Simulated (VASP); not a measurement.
# Al2Ru (I4/mmm) in VASP: further runs

One crystal, Al2Ru, is run at these levels: PBE; tasks: single point.

Everything below comes from runs of VASP 6.6.1. Logs are shortened: lines on timing, memory, paths and dates and some standing lists are left out, and cuts for length are marked.

## 1. Starting point

The structure is tetragonal, space group I4/mmm (No. 139). The conventional cell has a = 3.121 Å, b = 3.121 Å, c = 8.444 Å, α = 90.00°, β = 90.00°, γ = 90.00°. Ru (site symmetry 4/mmm) has 10 Al at 2.58 to 2.88 Å as nearest neighbours. Around Al (site symmetry 4mm) lie 5 Ru at 2.58 to 2.88 Å and 5 Al at 2.69 Å.

The cell comes from a database or a generator and needn't be the stable form of this composition.

## 2. Single point, PBE

Contents of INCAR:

```
PREC = Accurate
ENCUT = 250
EDIFF = 1E-6
ISMEAR = 1
SIGMA = 0.1
LREAL = F
LASPH = T
NELM = 100
ALGO = Normal
ISIF = 2
LWAVE = F
LCHARG = F
GGA = PE
ADDGRID = F
```

Contents of KPOINTS:

```
regular mesh
0
Gamma
  7 7 7
```

Contents of POSCAR:

```
Al2Ru
1.0
   -1.5604216200      1.5604216200      4.2218055900
    1.5604216200     -1.5604216200      4.2218055900
    1.5604216200      1.5604216200     -4.2218055900
Ru Al
1 2
Direct
    0.0000000000      0.0000000000      0.0000000000
    0.3407978100      0.3407978100      0.0000000000
    0.6592021900      0.6592021900      0.0000000000
```

Potentials or basis: VASP PAW PBE potentials, release 64 (Ru_pv, Al).

On the command line:

```sh
$ cat potpaw_PBE.64/Ru_pv/POTCAR potpaw_PBE.64/Al/POTCAR > POTCAR
$ mpirun -np 1 vasp_std > vasp.out
```

OUTCAR:

```text
PREC = Accurate
   ENCUT = 250
   EDIFF = 1E-6
   ISMEAR = 1
   LREAL = F
   LASPH = T
   NELM = 100
   ISIF = 2
   GGA = PE

 Found     40 irreducible k-points:

 Following reciprocal coordinates:
            Coordinates               Weight
  0.000000  0.000000  0.000000      1.000000
  0.142857  0.000000 -0.000000      8.000000
  0.285714  0.000000 -0.000000      8.000000
  0.428571  0.000000 -0.000000      8.000000
  0.142857  0.142857 -0.000000      8.000000
  0.285714  0.142857 -0.000000     16.000000
   k-points           NKPTS =     40   k-points in BZ     NKDIM =     40   number of bands    NBANDS=     14
   number of dos      NEDOS =    301   number of ions     NIONS =      3
   total plane-waves  NPLWV =  21952
   dimension x,y,z NGX =    28 NGY =   28 NGZ =   28
   dimension x,y,z NGXF=    56 NGYF=   56 NGZF=   56
   ions per type =               1   2
   NGX,Y,Z   is equivalent  to a cutoff of   9.77,  9.77,  9.77 a.u.
   NGXF,Y,Z  is equivalent  to a cutoff of  19.54, 19.54, 19.54 a.u.
 SYSTEM =  unknown system
   PREC   = accura    normal or accurate (medium, high low for compatibility)
   ISTART =      0    job   : 0-new  1-cont  2-samecut
   ICHARG =      2    charge: 1-file 2-atom 10-const
   ISPIN  =      1    spin polarized calculation?
   LNONCOLLINEAR =      F non collinear calculations
   LSORBIT =      F    spin-orbit coupling
   LASPH  =      T    aspherical Exc in radial PAW
   ENCUT  =  250.0 eV  18.37 Ry    4.29 a.u.   6.14  6.14  6.14*2*pi/ulx,y,z
   NELM   =    100;   NELMIN=  2; NELMDL= -5     # of ELM steps
   EDIFF  = 0.1E-05   stopping-criterion for ELM
   LREAL  =      F    real-space projection
   EDIFFG = 0.1E-04   stopping-criterion for IOM
   NSW    =      0    number of steps for IOM
   IBRION =     -1    ionic relax: 0-MD 1-quasi-New 2-CG
   NFREE  =      0    steps in history (QN), initial steepest desc. (CG)
   ISIF   =      2    stress and relaxation
   ISYM   =      2    0-nonsym 1-usesym 2-fastsym
   POTIM  = 0.5000    time-step for ionic-motion
   TEBEG  =    0.0;   TEEND  =   0.0 temperature during run
   PSTRESS=    0.0 pullay stress
   NELECT =      20.0000    total number of electrons
   NUPDOWN=      -1.0000    fix difference up-down
   EMIN   =  10.00;   EMAX   =-10.00  energy-range for DOS
   EFERMI =   0.00;   METHOD = LEGACY
   ISMEAR =     1;   SIGMA  =   0.10  broadening in eV -4-tet -1-fermi 0-gaus
   EFERMI_NEDOS =   21; number of points for ismear=-14 and -15
   IALGO  =     38    algorithm
   IMIX   =      4    mixing-type and parameters
     AMIX     =   0.40;   BMIX     =  1.00
     AMIX_MAG =   1.60;   BMIX_MAG =  1.00
  volume/ion in A,a.u.               =      13.71        92.49
  Fermi-wavevector in a.u.,A,eV,Ry     =   1.287471  2.432967 22.552766  1.657582
  Thomas-Fermi vector in A             =   2.419483
   LORBIT       =      0    0 simple, 1 ext, 2 COOP (PROOUT), +10 PAW based schemes
   GGA     = PE    functional components
   LHFCALC =     F    Hartree Fock is set to
   AEXX    =    0.0000 exact exchange contribution
   IVDW    =     0    specifies the selected vdW correction
   LEPSILON=     F    determine dielectric tensor
   LRPA    =     F    only Hartree local field effects (RPA)
 non-spin polarized calculation
 Methfessel and Paxton  Order N= 1 SIGMA  =   0.10
  energy-cutoff  :      250.00
  volume of cell :       41.12
 maximum number of plane-waves:       382
 NGX is ok and might be reduce to    28
   NGX = 13   NGY = 13   NGZ = 13

 number of electron      19.9999999 magnetization

 Free energy of the ion-electron system (eV)
  ---------------------------------------------------
  ext. energy  EPLUGINS =         0.00000000
  ---------------------------------------------------
  free energy    TOTEN  =       -18.66717420 eV

  energy without entropy =      -18.66851736  energy(sigma->0) =      -18.66762192

 E-fermi :  10.7614     XC(G=0): -11.9223

 val. band max:       10.6006939926   @ k =  -0.2857   0.2857   0.0000
 cond. band min:      10.8141759865   @ k =   0.4286   0.4286  -0.0000
 fundamental gap:      0.2134819939
 Fermi energy:        10.7614222247

 k-point     1 :       0.0000    0.0000    0.0000
  band No.  band energies     occupation
      1     -32.0003      2.00000
      2     -32.0003      2.00000
      3     -31.9187      2.00000
      4      -0.3020      2.00000
      5       5.2058      2.00000
      6       6.8301      2.00000
      7       8.6353      2.00000
      8       8.6353      2.00000
      9       8.6496      2.00000
     10       9.6611      2.00000
     11      13.0265      0.00000
     12      15.3333      0.00000
     13      16.7773      0.00000
     14      16.7773      0.00000

 k-point     2 :       0.1429    0.0000   -0.0000
  band No.  band energies     occupation
      1     -32.0281      2.00000
      2     -32.0001      2.00000
      3     -31.9150      2.00000
      4       0.0783      2.00000
      5       5.3656      2.00000
      6       6.9420      2.00000
      7       7.5273      2.00000
      8       8.7331      2.00000
      9       9.2851      2.00000
     10       9.3793      2.00000
     11      13.1338      0.00000
     12      13.9760      0.00000
     13      15.5106      0.00000
     14      16.5497      0.00000

 k-point     3 :       0.2857    0.0000   -0.0000
  band No.  band energies     occupation
      1     -32.0818      2.00000
      2     -31.9932      2.00000
      3     -31.9087      2.00000
      4       1.1698      2.00000
      5       5.5372      2.00000
      6       6.5825      2.00000
      7       7.2351      2.00000
      8       8.5857      2.00000
      9       8.8583      2.00000
     10       8.9776      2.00000
     11      12.0648     -0.00000
     12      14.1518      0.00000
     13      14.3910      0.00000
     14      16.8198      0.00000

 k-point     4 :       0.4286    0.0000   -0.0000
  band No.  band energies     occupation
      1     -32.1272      2.00000
      2     -31.9880      2.00000
      3     -31.9062      2.00000
      4       2.8004      2.00000
      5       4.6684      2.00000
      6       6.1210      2.00000
      7       7.4810      2.00000
      8       8.1216      2.00000
      9       8.1326      2.00000
     10       9.1756      2.00000
     11      11.3008     -0.00000
     12      13.7377      0.00000
     13      15.5349      0.00000
     14      17.4433      0.00000

 k-point     5 :       0.1429    0.1429   -0.0000
  band No.  band energies     occupation
      1     -32.0252      2.00000
      2     -32.0232      2.00000
      3     -31.9114      2.00000
      4       0.5365      2.00000
      5       5.2633      2.00000
      6       7.0491      2.00000
      7       7.7006      2.00000
      8       8.0086      2.00000
      9       8.8507      2.00000
     10       9.7118      2.00000
     11      13.5724      0.00000
     12      13.7872      0.00000
     13      14.3291      0.00000
     14      16.4819      0.00000

 k-point     6 :       0.2857    0.1429   -0.0000
  band No.  band energies     occupation
      1     -32.0807      2.00000
      2     -32.0194      2.00000
      3     -31.9087      2.00000
      4       1.6646      2.00000
      5       5.2947      2.00000
      6       6.7635      2.00000
      7       7.4301      2.00000
      8       8.0917      2.00000
      9       8.3476      2.00000
     10       9.3422      2.00000
     11      11.9462     -0.00000
     12      14.2621      0.00000
     13      14.9465      0.00000
     14      15.5421      0.00000

 [... further k-points ...]

------------------------ aborting loop because EDIFF is reached ----------------------------------------

  FORCE on cell =-STRESS in cart. coord.  units (eV):
  Direction    XX          YY          ZZ          XY          YZ          ZX
  --------------------------------------------------------------------------------------
  -------------------------------------------------------------------------------------
  Total        0.6502451      0.6502451      0.3661062      0.0000000     -0.0000000      0.0000000
  in kB       25.3364382     25.3364382     14.2651217      0.0000000     -0.0000000      0.0000000
  external PRESSURE =      21.6459994 kB  Pullay stress =       0.0000000 kB

 VOLUME and BASIS-vectors are now :
 -----------------------------------------------------------------------------
  energy-cutoff  :      250.00
  volume of cell :       41.12
      direct lattice vectors                 reciprocal lattice vectors
    -1.560421620  1.560421620  4.221805590     0.000000000  0.320426219  0.118432739
     1.560421620 -1.560421620  4.221805590     0.320426219  0.000000000  0.118432739
     1.560421620  1.560421620 -4.221805590     0.320426219  0.320426219  0.000000000

 POSITION                                       TOTAL-FORCE (eV/Angst)
 -----------------------------------------------------------------------------------
      0.00000      0.00000      0.00000         0.000000      0.000000     -0.000000
      0.00000      0.00000      2.87756        -0.000000     -0.000000     -0.068424
      0.00000      0.00000      5.56605         0.000000      0.000000      0.068424
 -----------------------------------------------------------------------------------
    total drift:                                0.000000     -0.000000      0.000000

  FREE ENERGIE OF THE ION-ELECTRON SYSTEM (eV)
  ---------------------------------------------------
  free  energy   TOTEN  =       -18.6671742038 eV

  energy  without entropy=      -18.6685173633  energy(sigma->0) =      -18.66762192
```

Run time: 8.9 s. Hardware: 1 thread of Intel Xeon 6975P-C (Granite Rapids), shared host; peak memory 0.15 GiB.

These settings aren't checked as converged: the numbers below hold their error.

Results:

```yaml
Free_energy: -18.6672 eV
Largest_force: 0.068 eV/Å
Band_gap_on_the_k_mesh: 0.21 eV, indirect (least direct gap 0.68 eV)
```

Caveat: the cutoff is under 1.25 times the usual one of these potentials, so pressure, stress and relaxed cells hold a basis-set (Pulay) error; an odd mesh through Γ misses points on the zone boundary, where band edges often lie.

## 3. Single point, PBE

Changes to INCAR since step 2:

```diff
@@ -1,3 +1,3 @@
 PREC = Accurate
-ENCUT = 250
+ENCUT = 550
 EDIFF = 1E-6
```

Contents of KPOINTS:

```
regular mesh
0
Gamma
  5 5 5
```

POSCAR is that of step 2.

Potentials or basis: VASP PAW PBE potentials, release 64 (Ru_pv, Al).

On the command line:

```sh
$ cat potpaw_PBE.64/Ru_pv/POTCAR potpaw_PBE.64/Al/POTCAR > POTCAR
$ mpirun -np 1 vasp_std > vasp.out
```

It took 10 s on 1 thread of Intel Xeon 6975P-C (Granite Rapids), shared host; peak memory 0.2 GiB.

These settings aren't checked as converged: the numbers below hold their error.

What came out:

```
Free energy            : -18.7113 eV
Pressure               : 4.0 GPa
Largest force          : 0.003 eV/Å
Band gap on the k mesh : 0.07 eV, indirect (least direct gap 1.09 eV)
```

Caveat: the k mesh is coarse (spacing up to 0.57 Å⁻¹), so the values aren't converged; an odd mesh through Γ misses points on the zone boundary, where band edges often lie.

## 4. Single point, PBE

Changes to INCAR since step 3:

```diff
@@ -1,3 +1,3 @@
 PREC = Accurate
-ENCUT = 550
+ENCUT = 300
 EDIFF = 1E-6
```

Contents of KPOINTS:

```
regular mesh
0
Gamma
  7 7 7
```

POSCAR is that of step 3.

On the command line:

```sh
$ cat potpaw_PBE.64/Ru_pv/POTCAR potpaw_PBE.64/Al/POTCAR > POTCAR
$ mpirun -np 1 vasp_std > vasp.out
```

It took 8.5 s on 1 thread of Intel Xeon 6975P-C (Granite Rapids), shared host; peak memory 0.15 GiB.

These settings aren't checked as converged: the numbers below hold their error.

What came out:

```
Free energy            : -18.6940 eV
Pressure               : 3.7 GPa
Largest force          : 0.064 eV/Å
Band gap on the k mesh : 0.21 eV, indirect (least direct gap 0.68 eV)
```

Caveat: an odd mesh through Γ misses points on the zone boundary, where band edges often lie.

## 5. Single point, PBE

Changes to INCAR since step 4:

```diff
@@ -1,3 +1,3 @@
 PREC = Accurate
-ENCUT = 300
+ENCUT = 350
 EDIFF = 1E-6
```

KPOINTS is that of step 4.

POSCAR is that of step 4.

On the command line:

```sh
$ cat potpaw_PBE.64/Ru_pv/POTCAR potpaw_PBE.64/Al/POTCAR > POTCAR
$ mpirun -np 1 vasp_std > vasp.out
```

Run time: 11 s. Hardware: 1 thread of Intel Xeon 6975P-C (Granite Rapids), shared host; peak memory 0.16 GiB.

These settings aren't checked as converged: the numbers below hold their error.

Results:

```
Free energy            : -18.6983 eV
Pressure               : 3.3 GPa
Largest force          : 0.059 eV/Å
Band gap on the k mesh : 0.21 eV, indirect (least direct gap 0.68 eV)
```

Caveat: an odd mesh through Γ misses points on the zone boundary, where band edges often lie.

## 6. Single point, PBE

Changes to INCAR since step 5:

```diff
@@ -1,3 +1,3 @@
 PREC = Accurate
-ENCUT = 350
+ENCUT = 700
 EDIFF = 1E-6
```

Contents of KPOINTS:

```
regular mesh
0
Gamma
  5 5 5
```

POSCAR is that of step 5.

Potentials or basis: VASP PAW PBE potentials, release 64 (Ru_pv, Al).

On the command line:

```sh
$ cat potpaw_PBE.64/Ru_pv/POTCAR potpaw_PBE.64/Al/POTCAR > POTCAR
$ mpirun -np 1 vasp_std > vasp.out
```

OUTCAR:

```text
PREC = Accurate
   ENCUT = 700
   EDIFF = 1E-6
   ISMEAR = 1
   LREAL = F
   LASPH = T
   NELM = 100
   ISIF = 2
   GGA = PE

 Found     18 irreducible k-points:

 Following reciprocal coordinates:
            Coordinates               Weight
  0.000000  0.000000  0.000000      1.000000
  0.200000  0.000000 -0.000000      8.000000
  0.400000  0.000000 -0.000000      8.000000
  0.200000  0.200000 -0.000000      8.000000
  0.400000  0.200000 -0.000000     16.000000
[... 181 lines left out ...]

  FORCE on cell =-STRESS in cart. coord.  units (eV):
  Direction    XX          YY          ZZ          XY          YZ          ZX
  --------------------------------------------------------------------------------------
  -------------------------------------------------------------------------------------
  Total        1.1948885      1.1948885      0.7056988      0.0000000     -0.0000000     -0.0000000
  in kB       46.5581606     46.5581606     27.4971597      0.0000000     -0.0000000     -0.0000000
  external PRESSURE =      40.2044936 kB  Pullay stress =       0.0000000 kB

 VOLUME and BASIS-vectors are now :
 -----------------------------------------------------------------------------
  energy-cutoff  :      700.00
  volume of cell :       41.12
      direct lattice vectors                 reciprocal lattice vectors
    -1.560421620  1.560421620  4.221805590     0.000000000  0.320426219  0.118432739
     1.560421620 -1.560421620  4.221805590     0.320426219  0.000000000  0.118432739
     1.560421620  1.560421620 -4.221805590     0.320426219  0.320426219  0.000000000

 POSITION                                       TOTAL-FORCE (eV/Angst)
 -----------------------------------------------------------------------------------
      0.00000      0.00000      0.00000         0.000000      0.000000      0.000000
      0.00000      0.00000      2.87756         0.000000      0.000000      0.003085
      0.00000      0.00000      5.56605        -0.000000     -0.000000     -0.003085
 -----------------------------------------------------------------------------------
    total drift:                                0.000000     -0.000000      0.000000

  FREE ENERGIE OF THE ION-ELECTRON SYSTEM (eV)
  ---------------------------------------------------
  free  energy   TOTEN  =       -18.7118814267 eV

  energy  without entropy=      -18.7110001237  energy(sigma->0) =      -18.71158766
```

stdout:

```text
POSCAR found type information on POSCAR RuAl
 POSCAR found :  2 types and       3 ions
 scaLAPACK will be used
 LDA part: xc-table for (Slater+PW92), standard interpolation
 POSCAR, INCAR and KPOINTS ok, starting setup
 FFT: planning ... GRIDC
 FFT: planning ... GRID_SOFT
 FFT: planning ... GRID
 WAVECAR not read
 entering main loop
```

Run time: 21 s. Hardware: 1 thread of Intel Xeon 6975P-C (Granite Rapids), shared host; peak memory 0.25 GiB.

These settings aren't checked as converged: the numbers below hold their error.

Results:

- Free energy: -18.7119 eV
- Pressure: 4.0 GPa
- Largest force: 0.003 eV/Å
- Band gap on the k mesh: 0.07 eV, indirect (least direct gap 1.09 eV)

Caveat: the k mesh is coarse (spacing up to 0.57 Å⁻¹), so the values aren't converged; an odd mesh through Γ misses points on the zone boundary, where band edges often lie.
